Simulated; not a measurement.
## Gradients around a point defect in ZnS with Cd replacing Zn

Defect: Cd replacing Zn, neutral cell, 32 atoms; a supercell of ZnS (space group P6_3mc) built from a structure deposited in the COD, with the ions relaxed around the defect (PBE).

Space group P3m1 (No. 156); a = 7.6454, c = 12.5200 Å, γ = 120.00°.

| site | Wyckoff | site symmetry | x | y | z |
| --- | --- | --- | --- | --- | --- |
| Cd | 1a | 3m. | 0.0000 | 0.0000 | 0.0019 |
| Zn2 | 3d | .m. | 0.0012 | 0.5006 | 0.0004 |
| Zn5 | 1a | 3m. | 0.0000 | 0.0000 | 0.5004 |
| Zn6 | 3d | .m. | 0.9995 | 0.4997 | 0.4997 |
| Zn9 | 3d | .m. | 0.1686 | 0.3372 | 0.2531 |
| Zn11 | 1c | 3m. | 0.6667 | 0.3333 | 0.2497 |
| Zn13 | 3d | .m. | 0.3356 | 0.1678 | 0.7467 |
| Zn14 | 1b | 3m. | 0.3333 | 0.6667 | 0.7497 |
| S17 | 1a | 3m. | 0.0000 | 0.0000 | 0.2006 |
| S18 | 3d | .m. | 0.0005 | 0.5002 | 0.1875 |
| S21 | 1a | 3m. | 0.0000 | 0.0000 | 0.6873 |
| S22 | 3d | .m. | 0.0014 | 0.5007 | 0.6858 |
| S25 | 3d | .m. | 0.1669 | 0.3339 | 0.4395 |
| S27 | 1c | 3m. | 0.6667 | 0.3333 | 0.4371 |
| S29 | 3d | .m. | 0.3505 | 0.1752 | 0.9326 |
| S30 | 1b | 3m. | 0.3333 | 0.6667 | 0.9373 |

One atom of each set is listed.

Level of theory: DFT, PBE, plane waves and PAW, scalar-relativistic, 420 eV cutoff, Γ-centred 3×3×2 k-points, Fermi–Dirac smearing 0.01 eV.

C_Q = eQV_zz/h, which is 24.18 MHz for Q = 1 b and V_zz = 10²¹ V/m²; η = (V_xx − V_yy)/V_zz.

Moments used: Q(33S) = -69.40 mb; Q(67Zn) = 122.0 mb. A dash for C_Q marks nuclei without such a moment.

The last gradient column comes from a run on the pure host: its own cell of 8 atoms at the same lattice, PBE, 10×10×3 k-points, ions relaxed with PBE. Small differences can come from the two k-meshes.

Q: List the sites by distance from the defect with their parameters.

A: The run is not spin-polarised.

```
site  atoms alike  distance (Å)  V_zz (10²¹ V/m²)     η  C_Q (MHz)  V_zz (η) in the pure host
  Cd            1          0.00              0.18  0.00          –             Zn 0.15 (0.00)
 S29            3          2.48             -1.80  0.46       3.02                0.18 (0.00)
 S17            1          2.49             -0.98  0.00       1.64                0.11 (0.00)
 Zn2            3          3.82             -0.93  0.55      -2.73                0.15 (0.00)
 Zn9            3          3.86             -0.59  0.34      -1.74              -0.007 (0.00)
Zn13            3          3.89              0.38  0.21       1.11              -0.007 (0.00)
 S27            1          7.01              0.21  0.00     -0.356                0.18 (0.00)
 Zn6            3          7.31              0.14  0.37      0.403                0.15 (0.00)
```

The nearest sites are listed, then the nearest (where missing) and the farthest of each element: 8 of 16 sites, with |V_zz| up to 0.62 on the others.

Against the pure host, among the host's own atoms, the gradient tensor moves most on S29 at 2.48 Å, by 1.71 along its most changed direction (V_zz from 0.18 to -1.80, now along another axis); on Zn6, the farthest listed (7.31 Å), it moves by 0.17. On S29, Zn2 and Zn6 the largest value lies along another axis than in the host, so the two V_zz can't be compared directly. On S17 the defect's part outweighs the host's, and V_zz turns sign along the same axis.

The impurity has 4 S at 2.48–2.49 Å.

The defect repeats with the cell of 32 atoms, so it feels its images. Zn2, S27 and Zn6 lie about as near to a second image as to the first, so V_zz and η there (zeros too) aren't those beside a lone defect. The relaxation keeps the site symmetry 3m of the start, so the impurity can move only along its axis; a start off the site could end lower. Without spin–orbit coupling (the program notes it for Cd) the gradients can shift by some per cent, and by up to a factor of two, as the program warns.

The relaxation (4 steps) took 3.1 min of wall time (3.1 min of CPU time) and 1.5 GiB at its peak, on 1 thread of Intel Xeon Platinum 8375C CPU @ 2.90GHz (Ice Lake) (x86_64; 48 cores open to the job, memory cap 3.0 GiB, no GPU), a shared host with a load of 0.6 a core.
